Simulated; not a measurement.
# VH2 (Fm-3m): equation of state, part 2 of 2

The steps go on from the part before.

## (5) Single point, PBE, collinear spin, ferromagnetic start, 6.49 Å³/atom

input.yaml

```yaml
crystal:
  lattice:
    - [0.0, 2.1355, 2.1355]
    - [2.1355, 0.0, 2.1355]
    - [2.1355, 2.1355, 0.0]
  atoms:
    - { symbol: V, position: [0.0, 0.0, 0.0], spin: 2.0 }
    - { symbol: H, position: [0.75, 0.75, 0.75] }
    - { symbol: H, position: [0.25, 0.25, 0.25] }
hamiltonian:
  xc: pbe
  pseudopotentials: { kind: paw }
magnetization:
  spin_polarized: true
kpoints:
  mp_grid: { grid: [11, 11, 11] }
scf:
  occupations: { method: fermi_dirac, width: 0.05 }
output:
  forces: true
  stress: true
  eigenvalues: true
```

Potentials or basis: built-in PAW.

Started as:

```console
dft run input.yaml --threads 2 --pin off --max-ram 5120MiB --backend cpu --events-out ev --progress --plain --runs-dir out
```

Log:

```text
Warning: RAYON_NUM_THREADS=2 ignored (pool sized by the plan → 2); use --threads N
Engine: dft, aarch64-unknown-linux-gnu
Pseudopotentials: kind: paw
Pseudopotential: V, paw, valence charge 13, recommended cutoff 420 eV (normal), V.paw
Pseudopotential: H, paw, valence charge 1, recommended cutoff 420 eV (normal), H.paw
Functional definition: PBE
  parameter kappa = 0.804
  parameter beta = 0.06672455060314922
  exchange = pbe_x(kappa = kappa, mu = beta*pi^2/3)
  correlation = pbe_c(beta = beta)
Crystal: 3 atoms, lattice volume = 19.477 Å³
Basis set: ecut = 420 eV, 339 PW (Γ), exchange–correlation on 48×48×48 points (8 copies of the dense FFT grid, shifted against one another)
Bands: 13, of which v1, the nominal top of the filled ones, is band 8 counted from 1 (7 counted from 0)
Symmetry: 48 space group operations
Space group: Fm-3m (ITA 225), of the structure as read, at distance tolerance 2.7e-5 Å
Magnetic group: BNS 225.116 (UNI 1618), of the structure as read, at distance tolerance 2.7e-5 Å
k-points: 56 of 1331
Non-local potential: V, projectors of the file, l = 0: 3, l = 1: 2, l = 2: 3, l = 3: 1
Non-local potential: H, projectors of the file, l = 0: 2, l = 1: 1
PAW form: soft (Blöchl's): semilocal exchange-correlation on the pseudo side does not see the compensation charge
PAW one-centre angular grid: V, 590 points (default); XC on 64 Gauss nodes
PAW one-centre angular grid: H, 110 points (default); XC on 64 Gauss nodes
Initial density: superposition of atomic densities (chi_scale 0.1, normalization cell, long waves kept (reshape's long-wave potential 0.00 eV rms))
Starting moments: Σ|m| = 2 μB on 1 of 3 sites
Initial wavefunctions: pseudopotential atomic-orbital guess
Functional: x = pbe(κ = 0.804, μ = 0.2195149727645171), c = pbe(β = 0.06672455060314922)
SCF iter   1: F=—  HF=-2946.583432 eV  |F-HF|=—  |Δ(HF+E_count)|=         —  Δρ=1.68e-1 (↑1.68e-1 ↓7.38e-2)  dr2=3.66e0  dr2_m=2.09e0  M=0.230 μB ∫|m|=0.261 μB  β_m=0.30  ethr=3.10e-3  ⟨swp⟩=3.9  Hψ=6643  notcnv=0
Mixer restart at iter 1: flushing history
preconditioner: auto → none  [metal: Δε(μ)=0.026 eV  Ē_g=10.016 eV  σ=0.050 eV  W_gap=0.13  n_scr=8 (ndim 8)  ℏωp=22.3 eV  f_vac=0.000  D(μ)=1.55/eV (n_scr^D=14)  sad-step TF]
SCF iter   2: F=—  HF=-2945.043110 eV  |F-HF|=—  |Δ(HF+E_count)|=    1.54e0  Δρ=1.05e-1 (↑1.05e-1 ↓6.07e-2)  dr2=1.15e0  dr2_m=1.04e0  M=0.217 μB ∫|m|=0.245 μB  β_m=0.55  ethr=3.10e-3  ⟨swp⟩=3.0  Hψ=3657  notcnv=0  defer=54
SCF iter   3: F=—  HF=-2944.665077 eV  |F-HF|=—  |Δ(HF+E_count)|=   3.78e-1  Δρ=2.07e-2 (↑2.07e-2 ↓1.76e-2)  dr2=9.12e-3  dr2_m=6.37e-2  M=0.112 μB ∫|m|=0.127 μB  β_m=0.64  ethr=3.10e-3  ⟨swp⟩=2.2  Hψ=2427  notcnv=0  defer=54
SCF iter   4: F=—  HF=-2944.767985 eV  |F-HF|=—  |Δ(HF+E_count)|=   1.03e-1  Δρ=4.92e-3 (↑2.21e-3 ↓4.92e-3)  dr2=3.01e-3  dr2_m=1.73e-3  M=0.048 μB ∫|m|=0.055 μB  β_m=0.82  ethr=6.08e-5  ⟨swp⟩=2.3  Hψ=3797  notcnv=0  defer=27
SCF iter   5: F=—  HF=-2944.772140 eV  |F-HF|=—  |Δ(HF+E_count)|=   4.16e-3  Δρ=1.60e-3 (↑1.60e-3 ↓1.10e-3)  dr2=1.23e-3  dr2_m=3.36e-5  M=0.017 μB ∫|m|=0.018 μB  β_m=0.77  ethr=2.01e-5  ⟨swp⟩=2.1  Hψ=2661  notcnv=0  defer=27
SCF iter   6: F=—  HF=-2944.772403 eV  |F-HF|=—  |Δ(HF+E_count)|=   2.63e-4  Δρ=6.95e-4 (↑6.95e-4 ↓4.22e-4)  dr2=2.03e-5  dr2_m=5.46e-5  M=0.014 μB ∫|m|=0.015 μB  β_m=0.89  ethr=8.20e-6  ⟨swp⟩=2.9  Hψ=2533  notcnv=0  defer=27
SCF iter   7: F=—  HF=-2944.772452 eV  |F-HF|=—  |Δ(HF+E_count)|=   4.86e-5  Δρ=4.65e-4 (↑4.65e-4 ↓2.43e-4)  dr2=7.73e-5  dr2_m=5.21e-6  M=0.005 μB ∫|m|=0.005 μB  β_m=0.90  ethr=1.35e-7  ⟨swp⟩=2.0  Hψ=2314  notcnv=0  defer=27
SCF iter   8: F=—  HF=-2944.772445 eV  |F-HF|=—  |Δ(HF+E_count)|=   7.57e-6  Δρ=2.01e-5 (↑1.73e-5 ↓2.01e-5)  dr2=3.25e-8  dr2_m=4.99e-8  M=0.000 μB ∫|m|=0.000 μB  β_m=0.95  ethr=1.35e-7  ⟨swp⟩=2.0  Hψ=2344  notcnv=0  defer=27
SCF iter   9: F=—  HF=-2944.772445 eV  |F-HF|=—  |Δ(HF+E_count)|=   4.56e-8  Δρ=5.35e-6 (↑5.35e-6 ↓2.25e-6)  dr2=2.24e-9  dr2_m=2.29e-9  M=0.000 μB ∫|m|=0.000 μB  β_m=0.98  ethr=2.17e-10  ⟨swp⟩=2.0  Hψ=2320  notcnv=0  defer=27
SCF iter  10: F=—  HF=-2944.772445 eV  |F-HF|=—  |Δ(HF+E_count)|=   3.78e-9  Δρ=1.40e-6 (↑1.40e-6 ↓9.38e-7)  dr2=9.23e-10  dr2_m=4.01e-11  M=0.000 μB ∫|m|=0.000 μB  β_m=0.99  ethr=1.50e-11  ⟨swp⟩=2.0  Hψ=2312  notcnv=0  defer=27
SCF iter  11: F=-2944.772445 eV  HF=-2944.772445 eV  |F-HF|=9.09e-12  |Δ(HF+E_count)|=  4.87e-11  Δρ=1.52e-7 (↑1.52e-7 ↓7.34e-8)  dr2=9.67e-12  dr2_m=4.55e-13  M=-0.000 μB ∫|m|=0.000 μB  ethr=6.15e-12  ⟨swp⟩=1.9  Hψ=4469  notcnv=0
SCF 1 converged in 11 iterations: F = -2944.772445 eV  dr2 = 9.67e-12
WARN: the starting moments were not kept: the SCF closed with an absolute magnetisation of 2.9e-6 μB, where they sum to 2 μB in size (1 site). That is at most 0.1 of that sum. Measured as dr2_m measures the in/out step, that magnetisation stands 6.0e-12 eV from none, at or under the dr2_threshold of 1.0e-7 eV: it is no larger than a step whose dr2_m would equal this threshold. The system may hold no moment; this SCF shows only that its start led to no more than that. To try another start: raise the starting moments (crystal.atoms[].spin, magnetization.per_species, magnetization.initial_magnetization, or on a non-collinear deck that types none of these the spinor_matrix: blocks that start its atoms; where the total moment is fixed, keep their sum and leave initial_magnetization as it is; typed ones take the place of any that the run laid by itself, positive ones on a crystal's lanthanoids without a Hubbard term where scf.initial_density.shell_occupations: [] is typed) or, if the notice of its spin-set hold's release reads "site moments contracting" or "site moments show no strong build", lengthen the hold (scf.mixing.spin_hold: { on: { confirm: 4 } }). Each may lead to a state that holds a moment. A second SCF, from the converged charge density, with the starting moments and any scf.initial_density.shell_occupations laid on it anew, would have followed, and was not run: the deck does not ask for one (magnetization.retry_lost_moments is false, the default). To let it run, set magnetization.retry_lost_moments: true and run the deck again, where that key's refused combinations let it; where memory then withholds it, that run's warning says so.
SCF converged after 11 iterations
Magnetization: -0.0000 μB (7.5000 up, 7.5000 down)
Absolute magnetization: 0.0000 μB (∫|ρ↑−ρ↓|, with the PAW one-centre terms)
Spin contamination: 0.0000 ħ² per cell (⟨S²⟩ above its minimum at these occupations)
Per-site moments (μB) at R_I (Å): [(-1.9143305424521035e-6, 0.7628763655349383), (5.8683448542482874e-8, 0.7628763655349383), (5.868344853439045e-8, 0.7628763655349383)]
Free energy (F): -2944.772445 eV
Harris-Foulkes:  -2944.772445 eV  (|F-HF|=9.09e-12)
Internal energy: -2944.759918 eV  (E = F + TS)
E sigma→0 (E₀):  -2944.766181 eV
Entropy (-TS):   -0.012527 eV (-4.176 meV/atom)
Fermi energy:    13.059523 eV
--- Per-component energies (eV) ---
  E_band       = -193.643527
  E_kinetic    = 365.170431
  E_local      = -1089.761085  (includes V_loc(G=0)·N_el)
  E_nonlocal   = -42.732133
  E_hartree    = 481.593156
  E_xc         = -149.253383
  E_vxc        = -189.811287  (∫ρ·V_xc dr)
  E_paw        = -1114.159417  (= ΣΔE_a)
  E_vpaw       = -199.693323  (= ΣTr[D̂ρ^β])
  E_aug_tail   = -0.002311  (compensation charges beyond the density's cutoff)
  E_ewald      = -1395.615175
  E_smearing   = -0.012527  (= −TS)
  E_closure    = 0.000000  (closes the sum)
  Σ components = -2944.772445   (vs F -2944.772445, Δ=0.00e0)
--- Forces (eV/Å), atoms counted from 1 ---
  atom   1  V     -0.00000000     0.00000000    -0.00000000
  atom   2  H     -0.00000000     0.00000000     0.00000000
  atom   3  H      0.00000000    -0.00000000    -0.00000000
  max |Σ_I F_I| component: 5.78e-19 eV/Å
--- Stress (GPa, compression-positive) ---
       -6.910947       0.000000       0.000000
       -0.000000      -6.910947      -0.000000
        0.000000      -0.000000      -6.910947
  P = ⅓ Tr σ = -6.9109 GPa (-69.109 kbar)
--- Band table (eV; the first three rows and the last of 112) ---
  k-point 0 ↑: bands = ["-51.5231", "-25.2209", "-25.2209", "-25.2209", "1.7187", "12.1115", "12.1115", "12.1115", "13.7660", "13.7660", "14.0980", "28.6485", "30.1663"]
  k-point 1 ↑: bands = ["-51.5194", "-25.2474", "-25.2243", "-25.2243", "1.9321", "11.1674", "12.1904", "12.1904", "13.7236", "13.7236", "15.1504", "26.8460", "29.7730"]
  k-point 2 ↑: bands = ["-51.5095", "-25.3179", "-25.2333", "-25.2333", "2.5409", "9.8494", "12.3556", "12.3556", "13.6799", "13.6799", "16.6836", "24.5259", "28.1333"]
  k-point 55 ↓: bands = ["-51.4616", "-25.4471", "-25.4262", "-25.3280", "6.8872", "7.0801", "10.4958", "13.4039", "14.5092", "16.2067", "16.4852", "19.4073", "20.4663"]
```

It took 1.5 s on 2 threads of Arm Neoverse V2, shared host; peak memory 0.3 GiB.

What came out:

| Quantity | Value |
| --- | --- |
| Free energy | -2944.7724 eV |
| Pressure | -6.9 GPa |
| Band gap on the k mesh | none (metal or under the smearing width) |
| Net moment | 0.00 μB per cell |
| Absolute moment | 0.00 μB per cell |

Caveat: the pressure holds a Pulay correction of +0.3 GPa for the finite cutoff; the starting moments weren't kept.

## (6) Single point, PBE, collinear spin, ferromagnetic start, 6.62 Å³/atom (volume scaled by 1.02)

Changes to input.yaml since step 5:

```diff
@@ -2,5 +2,5 @@
   lattice:
-    - [0.0, 2.1355, 2.1355]
-    - [2.1355, 0.0, 2.1355]
-    - [2.1355, 2.1355, 0.0]
+    - [0.0, 2.1496427963, 2.1496427963]
+    - [2.1496427963, 0.0, 2.1496427963]
+    - [2.1496427963, 2.1496427963, 0.0]
   atoms:
```

Potentials or basis: built-in PAW.

Started as:

```console
dft run input.yaml --threads 2 --pin off --max-ram 5120MiB --backend cpu --events-out ev --progress --plain --runs-dir out
```

It took 1.5 s on 2 threads of Arm Neoverse V2, shared host; peak memory 0.3 GiB.

It converged, with:

```
Free energy            : -2944.7522 eV
Pressure               : -9.7 GPa
Band gap on the k mesh : none (metal or under the smearing width)
Net moment             : 0.00 μB per cell
Absolute moment        : 0.00 μB per cell
```

Caveat: the pressure holds a Pulay correction of +0.3 GPa for the finite cutoff; the starting moments weren't kept.

## (7) Single point, PBE, collinear spin, ferromagnetic start, 6.75 Å³/atom (volume scaled by 1.04)

Changes to input.yaml since step 6:

```diff
@@ -2,5 +2,5 @@
   lattice:
-    - [0.0, 2.1496427963, 2.1496427963]
-    - [2.1496427963, 0.0, 2.1496427963]
-    - [2.1496427963, 2.1496427963, 0.0]
+    - [0.0, 2.1636019069, 2.1636019069]
+    - [2.1636019069, 0.0, 2.1636019069]
+    - [2.1636019069, 2.1636019069, 0.0]
   atoms:
@@ -22 +22,5 @@
   eigenvalues: true
+  write_density: true
+  write_potential: true
+  elf: true
+  volumetric_format: npy
```

Started as:

```console
dft run input.yaml --threads 2 --pin off --max-ram 5120MiB --backend cpu --events-out ev --progress --plain --runs-dir out
```

Wall time 1.8 s (2 threads of Arm Neoverse V2, shared host); peak memory 0.3 GiB.

The run converged. Its results:

| Item | Value |
| --- | --- |
| Free energy | -2944.7256 eV |
| Pressure | -12.2 GPa |
| Band gap on the k mesh | none (metal or under the smearing width) |
| Net moment | 0.00 μB per cell |
| Absolute moment | 0.00 μB per cell |

Caveat: the starting moments weren't kept.

## (8) Single point, PBE, collinear spin, ferromagnetic start, 6.88 Å³/atom (volume scaled by 1.06)

Changes to input.yaml since step 7:

```diff
@@ -2,5 +2,5 @@
   lattice:
-    - [0.0, 2.1636019069, 2.1636019069]
-    - [2.1636019069, 0.0, 2.1636019069]
-    - [2.1636019069, 2.1636019069, 0.0]
+    - [0.0, 2.1773831823, 2.1773831823]
+    - [2.1773831823, 0.0, 2.1773831823]
+    - [2.1773831823, 2.1773831823, 0.0]
   atoms:
@@ -22,5 +22 @@
   eigenvalues: true
-  write_density: true
-  write_potential: true
-  elf: true
-  volumetric_format: npy
```

Started as:

```console
dft run input.yaml --threads 2 --pin off --max-ram 5120MiB --backend cpu --events-out ev --progress --plain --runs-dir out
```

It took 1.6 s on 2 threads of Arm Neoverse V2, shared host; peak memory 0.3 GiB.

It converged, with:

```
Free energy            : -2944.6931 eV
Pressure               : -14.4 GPa
Band gap on the k mesh : none (metal or under the smearing width)
Net moment             : 0.00 μB per cell
Absolute moment        : 0.00 μB per cell
```

Caveat: the starting moments weren't kept.

## (9) Equation of state, PBE, collinear spin, ferromagnetic start

Potentials or basis: built-in PAW.

This step only gathers the single runs of the series.

Results:

| Item | Value |
| --- | --- |
| Equilibrium volume | 6.22 Å³/atom |
| Bulk modulus | 174 GPa |
| Pressure derivative of the bulk modulus | 4.0 |

Energy against volume, from the lowest point:
```tsv
volume (Å³/atom)	energy (meV/atom)
6.103	1.20
6.233	0.00
6.363	1.75
6.492	6.12
6.622	12.86
6.752	21.74
6.882	32.58
```
